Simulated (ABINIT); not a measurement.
The system is TaRu.

```
CELL_PARAMETERS angstrom
1.65412 -2.34161 0.00000
1.65412 2.34161 0.00000
0.00000 0.00000 4.16242
ATOMIC_POSITIONS crystal
Ta 0.50000 0.50000 0.50000
Ru 0.00000 0.00000 0.00000
```

The cell comes from a database or a generator and needn't be the stable form of this composition.

| Item | Value |
| --- | --- |
| Program | ABINIT 10.8.3 (patched build) |
| Task | single point |
| Functional | PBE |
| Potentials or basis | JTH PAW PBE v2.0 |
| Cutoff | 517 eV |
| k mesh | 10 × 10 × 7 |
| Occupations | fermi-dirac, width 0.05 eV |
| Spin | no spin polarisation |

On this cell: pressure -0.7 GPa; largest force under 0.003 eV/Å; band gap on the k mesh none (metal or under the smearing width).

The same run follows on a disturbed copy (atoms moved at random, drawn with an rms of 0.05 Å):

```
Ta Ru
1.0
     1.65412   -2.34161    0.00000
     1.65412    2.34161    0.00000
     0.00000    0.00000    4.16242
Ta Ru
1 1
Direct
  0.50828 0.50940 0.49595
  0.01043 0.97788 0.98616
```

**Question.** What changes?

**Answer.** The energy (extrapolated to zero smearing) moves by +12.5 meV/atom; pressure -0.3 GPa; largest force 0.542 eV/Å; band gap on the k mesh none (metal or under the smearing width).

Forces in eV/Å, atoms in the order of the input:
```
Ta  -0.220 -0.285 -0.405
Ru   0.220  0.285  0.405
```

Stress tensor (GPa, compression positive):
```
 0.65 -0.10  0.24
-0.10 -2.15  0.22
 0.24  0.22  0.68
```

Of two timed runs behind this (PBE single point; inputs of 2 atoms), the shorter needed 80 s of wall time and the longer 3.9 min, on one thread of Arm Neoverse V1. Launch command: `abinit run.abi > log 2>&1`. The hosts were shared with other jobs, which can slow a run.
